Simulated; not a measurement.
Relaxed bulk Bi$_{2}$TeSe$_{2}$:

```xyz
5
Lattice="2.1159 1.2216 9.6631 -2.1159 1.2216 9.6631 0.0000 -2.4432 9.6631" Properties=species:S:1:pos:R:3 pbc="T T T"
Bi    0.0000    0.0000   11.7712
Bi    0.0000    0.0000   17.2182
Te    0.0000    0.0000    0.0000
Se    0.0000    0.0000    6.0347
Se    0.0000    0.0000   22.9548
```

Miller indices refer to the conventional cell of R-3m (No. 166), a = 4.232 Å, b = 4.232 Å, c = 28.989 Å, α = 90.00°, β = 90.00°, γ = 120.00°. The bulk's gap is 0.55 eV.

Consider the (001) slab of 10 planes, 16.9 Å thick with 15 Å of vacuum as cut; outer planes Se (top) and Se (bottom), all atoms relaxed.

These are results of DFT PBE+D3(BJ), scalar-relativistic, plane waves, PAW, not measurements. Plane waves to 420 eV, a k mesh through Γ of 9×9×1 on the computed 10-atom cell and Gaussian smearing (0.05 eV); no spin polarisation. A dipole correction removes the field between periodic images along c.

**Question.** Predict the surface energy (mean of both faces).

**Answer.** 0.21 J/m².

**Question.** Give the gap of the slab on the mesh.

**Answer.** 0.71 eV.

**Question.** The top two planes lie 1.520 Å apart in the bulk. How does relaxation change this?

**Answer.** The spacing becomes 1.514 Å (-0.4 %).

Spin-orbit coupling is left out, which matters for the bands of heavy elements. An odd mesh misses points on the zone edge, so a gap read on it can be too wide. Gaps are read on the k points sampled, so a band crossing between them can be missed.

Wall-clock times, where recorded: PBE+D3(BJ) single point (2 runs, 5 to 10 atoms), 32 to 45 s each on one thread (processor not recorded); PBE+D3(BJ) relaxation (10 atoms), 74 s on one thread (processor not recorded); PBE+D3(BJ) cell relaxation (5 atoms), 8.5 min on one thread of Arm Neoverse V1. The times give a sense of scale, and aren't a controlled comparison. Some hosts were shared, so the times are rough. The program was a development build.
